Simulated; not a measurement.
The same calculation of BaFeO3, space group Pm-3m as a Python script and as an input file (Python API).

`bafeo3_robust.py`:
```python
"""Stop the SCF of BaFeO3 from a callback once the residual is small."""

import logging
import sys

import dft as az

logging.basicConfig(stream=sys.stdout, format="%(name)s: %(message)s")
log = logging.getLogger("run")
log.setLevel(logging.INFO)


def main() -> None:
    cell = (
        az.Lattice.of((4.02, 0.0, 0.0), (0.0, 4.02, 0.0), (0.0, 0.0, 4.02))
        .atom("Ba", (0.0, 0.0, 0.0))
        .atom("Fe", (0.5, 0.5, 0.5))
        .atom("O", (0.5, 0.5, 0.0))
        .atom("O", (0.0, 0.5, 0.5))
        .atom("O", (0.5, 0.0, 0.5))
        .moments(Fe=3.5)
    )

    job = (
        cell.calculation()
        .occupations(az.OccupationsMethod.FERMI_DIRAC)
        .kpoints(6, 6, 6)
        .functional(az.Functional.PBESOL)
        .basis(470)
        .scf(tolerance=1e-07)
        .spin("collinear")
    )

    token = az.CancelToken()


    def watch(event):
        if event["event"] == "scf_iter":
            row = event["data"]
            log.info(f"iteration {row['iter']:2d}  Harris-Foulkes {row['harris_foulkes_ev']:.5f} eV  residual {row['dr2_ev']:.2e} eV")
            if row["dr2_ev"] < 1e-2:
                token.cancel()


    try:
        job.session().plan().execute(on_event=watch, cancel=token)
        log.info("finished before the stop was seen")
    except az.CancelledError:
        log.info("stopped by the token")


if __name__ == "__main__":
    main()
```

```console
$ python bafeo3_robust.py
run: iteration  1  Harris-Foulkes -11997.37120 eV  residual 4.00e+00 eV
run: iteration  2  Harris-Foulkes -11996.74854 eV  residual 1.80e+00 eV
run: iteration  3  Harris-Foulkes -11996.27924 eV  residual 3.92e-01 eV
run: iteration  4  Harris-Foulkes -11996.19755 eV  residual 8.64e-02 eV
run: iteration  5  Harris-Foulkes -11996.17433 eV  residual 3.27e-02 eV
run: iteration  6  Harris-Foulkes -11996.18516 eV  residual 1.03e-02 eV
run: iteration  7  Harris-Foulkes -11996.18646 eV  residual 1.16e-02 eV
run: iteration  8  Harris-Foulkes -11996.18248 eV  residual 1.12e-03 eV
run: stopped by the token
```

`input.yaml`:
```yaml
crystal:
  lattice:
    - [4.02, 0.0, 0.0]
    - [0.0, 4.02, 0.0]
    - [0.0, 0.0, 4.02]
  atoms:
    - { symbol: Ba, position: [0.0, 0.0, 0.0] }
    - { symbol: Fe, position: [0.5, 0.5, 0.5] }
    - { symbol: O, position: [0.5, 0.5, 0.0] }
    - { symbol: O, position: [0.0, 0.5, 0.5] }
    - { symbol: O, position: [0.5, 0.0, 0.5] }
basis:
  ecutwfc: 470.0
kpoints:
  mp_grid:
    grid: [6, 6, 6]
hamiltonian:
  xc: pbesol
magnetization:
  spin_polarized: true
  per_species:
    Fe: 3.5
scf:
  convergence:
    dr2_threshold: 1.0e-07
  occupations:
    method: fermi_dirac
```

Notes:
- Total energies depend on the potentials; only differences at equal settings carry meaning. A total without «per atom» is that of the cell as typed.
- Other magnetic orders than the one started from may lie lower.
- With one magnetic atom the cell can hold only ferromagnetic order.
- Of the deposited cell: the entry's cell lengths or inner coordinates differ somewhat from later room-temperature determinations.
- Without a Hubbard U or exact exchange, semilocal functionals often make such 3d compounds metallic or too weakly gapped.
- The structure is a deposited one; some such entries were measured under pressure or heat, so a shift against it needn't be the functional's error alone.
- Run time: 5.1 s on 1 thread of Arm Neoverse V2, on a shared host, peak memory 0.43 GiB.

(Lines on the test bed's own set-up are left out of the output.)
